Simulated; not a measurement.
Calculated electric field gradients for KPO3

The cell is an entry of the Crystallography Open Database (COD), ions relaxed with PBE at fixed cell.

Space group Pnma (No. 62); a = 4.5400, b = 5.8900, c = 12.8000 Å.

```csv
site,Wyckoff,site symmetry,x,y,z
K,4c,.m.,0.2716,0.2500,0.0896
P,4c,.m.,0.8181,0.7500,0.1736
O9,4c,.m.,0.1630,0.7500,0.2113
O13,8d,1,0.7625,0.5303,0.1174
```

One atom of each set is listed.

Level of theory: DFT, PBE, plane waves and PAW, scalar-relativistic, 420 eV cutoff, Γ-centred 5×4×2 k-points, Fermi–Dirac smearing 0.02 eV.

Conventions: |V_zz| ≥ |V_yy| ≥ |V_xx|, η = (V_xx − V_yy)/V_zz, C_Q = eQV_zz/h.

K-41: I = 3/2, Q = 73.40 mb; ¹⁷O: I = 5/2, Q = -25.58 mb. Quadrupole moments are those of Pyykkö's year-2017 table.

(1) What field gradients does the calculation give at each kind of site?

Answers

(1) 

```tsv
site	atoms	first shell	V_zz (10²¹ V/m²)	η	C_Q (MHz)
K	4	8 O at 2.80–3.37 Å	1.77	0.94	3.13
P	4	4 O at 1.50–1.64 Å	-7.94	0.56	–
O9	4	2 P at 1.63–1.64 Å, angle 133°	13.40	0.51	-8.29
O13	8	1 P at 1.50 Å; also 3 K at 2.80–2.95 Å	8.04	0.19	-4.97
```

At O9 V_zz runs parallel to the line that joins its two neighbours (within 1°). At O13 V_zz points along its bond to P (within 2°).

P has no stable isotope with a ground-state quadrupole moment in the table, so no C_Q is given.

Where η is near 1 the sign of V_zz means little.

Time and hardware: the run behind this (20 atoms in its input) took 3 min (wall time) on one thread of Intel Xeon Platinum 8375C (Ice Lake). Launch command: `dft run input.yaml --threads 1 --pin off --max-ram 3072MiB --backend cpu --events-out ev --progress --plain --runs-dir out`. The host was shared with other jobs. The program was a development build.
